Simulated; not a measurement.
# CaSi2: properties at the relaxed cell, part 2 of 4

Aim: for CaSi2, fit an equation of state.

DFT PBE, scalar-relativistic, plane waves, PAW. Earlier steps stand in the parts before.

**4. Point at V/V0 = 0.94**

input.yaml

```yaml
crystal:
  lattice:
    - [1.8838503007, 1.0876414782, 5.1687990684]
    - [-1.8838503007, 1.0876414782, 5.1687990684]
    - [0.0, -2.1752829565, 5.1687990684]
  atoms:
    - { symbol: Ca, position: [0.0, 0.0, 0.0] }
    - { symbol: Si, position: [0.8022215671, 0.8022215671, 0.8022215671] }
    - { symbol: Si, position: [0.1977784329, 0.1977784329, 0.1977784329] }
basis:
  ecutwfc: 420
kpoints:
  mp_grid: { grid: [12, 12, 12] }
hamiltonian:
  xc: pbe
scf:
  occupations: { method: gaussian, width: 0.1 }
output:
  forces: true
  stress: true
  eigenvalues: true
relax:
  adjacent_minimum: "off"
  f_tol: 0.01
  max_steps: 30
  cell: { stress_tol: 0.1, fix: [volume] }
```

The run is started by

```sh
$ dft run input.yaml --threads 1 --pin off --max-ram 2560MiB --backend cpu --events-out ev --progress --plain --runs-dir out
```

Output:

```text
Warning: RAYON_NUM_THREADS=1 ignored (pool sized by the plan → 1); use --threads N
basis.fft_grid_basis auto: the FFT boxes are laid along the combinations [[1, 0, -1], [0, 1, -1], [0, 0, 1]] of the cell's own vectors, 3.768, 3.768 and 5.608 Å long. The dense box has 27×27×40 points. Along the cell's own vectors, as sized, it would have 40×40×40, 2.19 times as many. Of the 12 symmetry operations that the crystal satisfies within crystal.symmetry.tolerance (time reversal apart; of a slab, those that keep its plane) the dense box along the cell's own vectors carries 12, and the one as laid loses 8 of those. basis.fft_grid_basis: typed keeps the cell's own vectors: state it where this run's energies or levels are differenced outside the engine with another run's, or held beside a run that keeps those vectors.
Engine: dft, aarch64-unknown-linux-gnu
Pseudopotentials: kind: paw
Pseudopotential: Ca, paw, valence charge 10, recommended cutoff 420 eV (normal), Ca.paw
Pseudopotential: Si, paw, valence charge 4, recommended cutoff 420 eV (normal), Si.paw
Functional definition: PBE
  parameter kappa = 0.804
  parameter beta = 0.06672455060314922
  exchange = pbe_x(kappa = kappa, mu = beta*pi^2/3)
  correlation = pbe_c(beta = beta)
Crystal: 3 atoms, lattice volume = 63.544 Å³
Basis set: ecut = 420 eV, 1241 PW (Γ), FFT grids on a1−a3, a2−a3, a3, exchange–correlation on 54×54×80 points (8 copies of the dense FFT grid, shifted against one another)
Bands: 13, of which v1, the nominal top of the filled ones, is band 9 counted from 1 (8 counted from 0)
Symmetry: 12 space group operations
Space group: R-3m (ITA 166), of the structure as read, at distance tolerance 4.0e-5 Å
k-points: 189 of 1728
Non-local potential: Ca, projectors of the file, l = 0: 3, l = 1: 2, l = 2: 2
Non-local potential: Si, projectors of the file, l = 0: 2, l = 1: 2, l = 2: 2
PAW form: soft (Blöchl's): semilocal exchange-correlation on the pseudo side does not see the compensation charge
PAW one-centre angular grid: Ca, 110 points (default); XC on 64 Gauss nodes
PAW one-centre angular grid: Si, 110 points (default); XC on 64 Gauss nodes
Initial density: superposition of atomic densities (neutral atoms: chi_scale 0, normalization atom), corrected by the library's trained network
Initial wavefunctions: pseudopotential atomic-orbital guess
Functional: x = pbe(κ = 0.804, μ = 0.2195149727645171), c = pbe(β = 0.06672455060314922)
SCF iter   1: F=—  HF=-3089.582674 eV  |F-HF|=—  |Δ(HF+E_count)|=         —  Δρ=1.92e-3  dr2=6.16e-3  ethr=1.77e-3  ⟨swp⟩=7.0  Hψ=17741  notcnv=0
preconditioner: auto → Kerker (q_TF=auto, 2.211 Å⁻¹)  [metal: Δε(μ)=0.004 eV  Ē_g=7.073 eV  σ=0.100 eV  W_gap=0.02  n_scr=14 (ndim 8)  ℏωp=14.7 eV  f_vac=0.000  D(μ)=0.77/eV (n_scr^D=2)]
SCF iter   2: F=—  HF=-3089.582373 eV  |F-HF|=—  |Δ(HF+E_count)|=   3.01e-4  Δρ=1.21e-3  dr2=2.17e-3  ethr=3.42e-5  ⟨swp⟩=1.7  Hψ=4174  notcnv=0
SCF iter   3: F=—  HF=-3089.582222 eV  |F-HF|=—  |Δ(HF+E_count)|=   1.50e-4  Δρ=3.19e-4  dr2=2.02e-4  ethr=1.21e-5  ⟨swp⟩=2.2  Hψ=2830  notcnv=0
SCF iter   4: F=—  HF=-3089.582216 eV  |F-HF|=—  |Δ(HF+E_count)|=   6.63e-6  Δρ=1.36e-4  dr2=1.91e-5  ethr=1.12e-6  ⟨swp⟩=2.1  Hψ=2989  notcnv=0
SCF iter   5: F=—  HF=-3089.582215 eV  |F-HF|=—  |Δ(HF+E_count)|=   9.44e-7  Δρ=2.36e-5  dr2=5.48e-7  ethr=1.06e-7  ⟨swp⟩=2.0  Hψ=3143  notcnv=0
SCF iter   6: F=-3089.582215 eV  HF=-3089.582215 eV  |F-HF|=6.59e-9  |Δ(HF+E_count)|=   1.29e-7  Δρ=6.02e-6  dr2=4.12e-8  ethr=5.56e-10  ⟨swp⟩=5.6  Hψ=12647  notcnv=0
SCF 1 converged in 6 iterations: F = -3089.582215 eV  dr2 = 4.12e-8
relax step   1: F+E_penalty+E_count = -3089.58221506 eV  Δ(F+E_penalty+E_count) = +0.000e0 eV  max|allowed force component| = 1.010e-1 eV/Å  Δτ_max = 0.0000 Å  P = +4.409 GPa  Ω = 63.544 Å³  fix = [volume]  reactions: volume +4.409 GPa  (6 SCF iters, dr2 threshold 1.00e-7 eV, accepted)
Initial density: handed on by an earlier stage of this run
Initial wavefunctions: those handed on with the density
iter 1 solved again at ethr=2.25e-7 eV; its pass at ethr=3.10e-3 eV (dr2=4.05e-5 eV) is discarded
SCF iter   1: F=—  HF=-3089.582874 eV  |F-HF|=—  |Δ(HF+E_count)|=         —  Δρ=2.53e-4  dr2=4.57e-5  ethr=2.25e-7  ⟨swp⟩=2.4  Hψ=18035  notcnv=0
preconditioner: auto → Kerker (q_TF=auto, 2.211 Å⁻¹)  [metal: Δε(μ)=0.023 eV  Ē_g=7.034 eV  σ=0.100 eV  W_gap=0.13  n_scr=14 (ndim 8)  ℏωp=14.7 eV  f_vac=0.000  D(μ)=0.74/eV (n_scr^D=2)]
SCF iter   2: F=—  HF=-3089.582864 eV  |F-HF|=—  |Δ(HF+E_count)|=   1.04e-5  Δρ=1.53e-4  dr2=1.70e-5  ethr=2.25e-7  ⟨swp⟩=1.0  Hψ=2457  notcnv=0
SCF iter   3: F=—  HF=-3089.582860 eV  |F-HF|=—  |Δ(HF+E_count)|=   3.65e-6  Δρ=1.97e-5  dr2=4.23e-7  ethr=9.44e-8  ⟨swp⟩=2.0  Hψ=2989  notcnv=0
SCF iter   4: F=-3089.582860 eV  HF=-3089.582860 eV  |F-HF|=1.12e-8  |Δ(HF+E_count)|=   5.22e-8  Δρ=7.09e-6  dr2=4.12e-8  ethr=1.67e-9  ⟨swp⟩=5.0  Hψ=11389  notcnv=0
SCF 2 converged in 4 iterations: F = -3089.582860 eV  dr2 = 4.12e-8
relax step   2: F+E_penalty+E_count = -3089.58285998 eV  Δ(F+E_penalty+E_count) = -6.449e-4 eV  max|allowed force component| = 6.806e-3 eV/Å  Δτ_max = 0.0062 Å  P = +4.306 GPa  Ω = 63.544 Å³  energy of the carried Pulay correction = +6.477e-17 eV  fix = [volume]  reactions: volume +4.306 GPa  (4 SCF iters, dr2 threshold 3.00e-7 eV, accepted)
iter 1 solved again at ethr=7.46e-8 eV; its pass at ethr=3.10e-3 eV (dr2=1.34e-5 eV) is discarded
SCF iter   1: F=—  HF=-3089.582917 eV  |F-HF|=—  |Δ(HF+E_count)|=         —  Δρ=1.07e-4  dr2=1.44e-5  ethr=7.46e-8  ⟨swp⟩=2.0  Hψ=18123  notcnv=0
preconditioner: auto → Kerker (q_TF=auto, 2.211 Å⁻¹)  [metal: Δε(μ)=0.019 eV  Ē_g=7.035 eV  σ=0.100 eV  W_gap=0.11  n_scr=14 (ndim 8)  ℏωp=14.7 eV  f_vac=0.000  D(μ)=0.75/eV (n_scr^D=2)]
SCF iter   2: F=—  HF=-3089.582911 eV  |F-HF|=—  |Δ(HF+E_count)|=   6.24e-6  Δρ=6.24e-5  dr2=4.97e-6  ethr=7.46e-8  ⟨swp⟩=1.2  Hψ=2563  notcnv=0
SCF iter   3: F=—  HF=-3089.582909 eV  |F-HF|=—  |Δ(HF+E_count)|=   1.30e-6  Δρ=9.83e-6  dr2=1.99e-7  ethr=2.76e-8  ⟨swp⟩=2.0  Hψ=3072  notcnv=0
SCF iter   4: F=-3089.582909 eV  HF=-3089.582909 eV  |F-HF|=6.76e-9  |Δ(HF+E_count)|=   6.35e-8  Δρ=3.58e-6  dr2=1.61e-8  ethr=2.53e-10  ⟨swp⟩=4.6  Hψ=9910  notcnv=0
SCF 3 converged in 4 iterations: F = -3089.582909 eV  dr2 = 1.61e-8
relax step   3: F+E_penalty+E_count = -3089.58290921 eV  Δ(F+E_penalty+E_count) = -4.923e-5 eV  max|allowed force component| = 3.168e-4 eV/Å  Δτ_max = 0.0007 Å  P = +4.293 GPa  Ω = 63.544 Å³  energy of the carried Pulay correction = +1.792e-16 eV  fix = [volume]  reactions: volume +4.293 GPa  (4 SCF iters, dr2 threshold 4.56e-8 eV, accepted)
Initial wavefunctions: pseudopotential atomic-orbital guess (no wavefunctions were taken with the density)
iter 1 solved again at ethr=5.52e-7 eV; its pass at ethr=3.10e-3 eV (dr2=9.94e-5 eV) is discarded
SCF iter   1: F=—  HF=-3089.582914 eV  |F-HF|=—  |Δ(HF+E_count)|=         —  Δρ=3.64e-6  dr2=1.60e-8  ethr=5.52e-7  ⟨swp⟩=3.0  Hψ=23911  notcnv=0
eigensolver tolerance schedule: the retry pair's looser diagonalisation over-reported the residual by 6203.41 of it (diagonalisation noise at an unbounded share of the residual, at the tolerance the schedule requests for it); recorded, not acted on — ethr = c·dr2/N_el stays at c = 1.0e-1
preconditioner: auto → Kerker (q_TF=auto, 2.211 Å⁻¹)  [metal: Δε(μ)=0.018 eV  Ē_g=7.037 eV  σ=0.100 eV  W_gap=0.10  n_scr=14 (ndim 8)  ℏωp=14.7 eV  f_vac=0.000  D(μ)=0.75/eV (n_scr^D=2)]
SCF iter   2: F=—  HF=-3089.582909 eV  |F-HF|=—  |Δ(HF+E_count)|=   4.20e-6  Δρ=2.47e-6  dr2=8.92e-9  ethr=8.90e-11  ⟨swp⟩=2.5  Hψ=4386  notcnv=0
SCF iter   3: F=—  HF=-3089.582909 eV  |F-HF|=—  |Δ(HF+E_count)|=   1.30e-9  Δρ=7.31e-7  dr2=5.62e-10  ethr=4.96e-11  ⟨swp⟩=2.4  Hψ=3079  notcnv=0
SCF iter   4: F=-3089.582909 eV  HF=-3089.582909 eV  |F-HF|=9.55e-12  |Δ(HF+E_count)|=  5.46e-12  Δρ=4.47e-7  dr2=1.16e-10  ethr=1.00e-12  ⟨swp⟩=4.7  Hψ=9645  notcnv=0
SCF 4 converged in 4 iterations: F = -3089.582909 eV  dr2 = 1.16e-10
relax step   4: F+E_penalty+E_count = -3089.58290943 eV  Δ(F+E_penalty+E_count) = -2.198e-7 eV  max|allowed force component| = 3.229e-4 eV/Å  Δτ_max = 0.0000 Å  P = +4.293 GPa  Ω = 63.544 Å³  fix = [volume]  reactions: volume +4.293 GPa  stress off target by 2.03e-2 GPa on what of the cell is left free  SCF on the basis re-selected at this cell (its energy is not comparable with the rows above)  (4 SCF iters)
basis re-selected at this cell: Δ(F+E_penalty+E_count) = -2.198e-7 eV, ΔP = -0.000 GPa vs the last step (what re-selecting the basis moved, of the pressure what is left beyond the Pulay correction that the steps carried, after the strain that the cell walked since its last selection, with what the two solves' SCF thresholds leave and, on support functions, any second-order correction that the steps lacked; it is no measure of the basis error at this ecutwfc). This SCF's stress stands 2.03e-2 GPa from its target on what of the cell is left free (relax.cell.stress_tol is 1.00e-1 GPa) and its largest allowed force component is 3.23e-4 eV/Å (relax.f_tol is 1.00e-2 eV/Å): within both
SCF converged after 4 iterations
Free energy (F): -3089.582909 eV
Harris-Foulkes:  -3089.582909 eV  (|F-HF|=9.55e-12)
Internal energy: -3089.579182 eV  (E = F + TS)
E sigma→0 (E₀):  -3089.581046 eV
Entropy (-TS):   -0.003727 eV (-1.242 meV/atom)
Fermi energy:    7.897727 eV
--- Per-component energies (eV) ---
  E_band       = -116.794389
  E_kinetic    = 361.372283
  E_local      = -818.689151  (includes V_loc(G=0)·N_el)
  E_nonlocal   = 115.974058
  E_hartree    = 280.307318
  E_xc         = -249.047534
  E_vxc        = -266.604639  (∫ρ·V_xc dr)
  E_paw        = -1883.909202  (= ΣΔE_a)
  E_vpaw       = -69.461561  (= ΣTr[D̂ρ^β])
  E_aug_tail   = 0.000006  (compensation charges beyond the density's cutoff)
  E_ewald      = -895.586961
  E_smearing   = -0.003727  (= −TS)
  E_closure    = 0.000000  (closes the sum)
  Σ components = -3089.582909   (vs F -3089.582909, Δ=0.00e0)
--- Forces (eV/Å), atoms counted from 1 ---
  atom   1  Ca    -0.00000000     0.00000000    -0.00000000
  atom   2  Si     0.00000000    -0.00000000     0.00032292
  atom   3  Si    -0.00000000     0.00000000    -0.00032292
  max |Σ_I F_I| component: 1.85e-17 eV/Å
--- Stress (GPa, compression-positive) ---
        4.283197      -0.000000      -0.000000
       -0.000000       4.283197      -0.000000
       -0.000000      -0.000000       4.313607
  P = ⅓ Tr σ = 4.2933 GPa (42.933 kbar)
--- Band table (eV; the first three rows and the last of 189) ---
  k-point 0: bands = ["-32.9238", "-14.0028", "-13.9130", "-13.9130", "-3.5471", "3.5860", "5.4230", "6.9598", "6.9598", "10.2251", "10.9249", "10.9249", "10.9554"]
  k-point 1: bands = ["-32.9227", "-14.0007", "-13.9254", "-13.9158", "-3.4557", "3.5709", "5.5474", "6.3906", "6.8043", "10.4495", "10.6762", "10.7083", "11.1175"]
  k-point 2: bands = ["-32.9196", "-13.9949", "-13.9592", "-13.9234", "-3.1851", "3.4842", "5.3523", "5.8812", "6.4437", "9.8708", "10.2971", "10.7822", "11.8132"]
  k-point 188: bands = ["-32.9236", "-14.0209", "-13.9133", "-13.9133", "-3.2007", "1.8587", "7.3413", "7.3413", "8.3749", "9.3840", "9.6279", "9.6279", "11.1201"]
--- Relaxed structure (3 steps of the walk, 3 accepted, 1 SCFs on fresh bases) ---
  F+E_penalty+E_count = -3089.58290943 eV   max|allowed force component| = 3.229e-4 eV/Å   (the final SCF, on the basis selected at the relaxed cell)
  cell:  # Å, volume = 63.5438 Å³
    - [1.8845457381502442, 1.0880429892045518, 5.164984978796123]
    - [-1.8845457381502442, 1.0880429892045518, 5.164984978796123]
    - [2.3842611077473316e-34, -2.176085978459065, 5.164984978785598]
  atoms:
    - { symbol: Ca, position: [-1.6314589621925436e-20, -1.6314589621925433e-20, -1.6314589621127358e-20] }
    - { symbol: Si, position: [0.8017756415161157, 0.8017756415161157, 0.8017756415161157] }
    - { symbol: Si, position: [0.19822435848388445, 0.19822435848388445, 0.19822435848388445] }
```

It took 37 s on 1 thread of Arm Neoverse V1, shared host; peak memory 0.44 GiB.

Relaxation path:

| step | E - E(step 1) (eV/cell) | largest force component (eV/Å) | pressure (GPa) | volume (Å³) |
| --- | --- | --- | --- | --- |
| 1 | 0.0000 | 0.1010 | 4.41 | 63.54 |
| 2 | -0.0006 | 0.0068 | 4.31 | 63.54 |
| 3 | -0.0007 | 0.0003 | 4.29 | 63.54 |
| 4 | -0.0007 | 0.0003 | 4.29 | 63.54 |

Step 1 is the start. Step 4 repeats the geometry before it on a plane-wave basis chosen anew for that cell, so its energy need not be comparable with the rows above.

Lengths and angles in the start's conventional setting:

|  | before | after | change |
| --- | --- | --- | --- |
| a (Å) | 3.768 | 3.769 | 0.0 % |
| b (Å) | 3.768 | 3.769 | 0.0 % |
| c (Å) | 15.506 | 15.495 | -0.1 % |
| volume (Å³/atom) | 21.18 | 21.18 | 0.0 % |
| shortest distance (Å) | 2.380 | 2.386 | +0.3 % |
| space group (0.01 Å) | R-3m | R-3m | same |

The run keeps the 12 symmetry operations of the start, so it could not have lowered the symmetry.

[end of part 2 of 4]
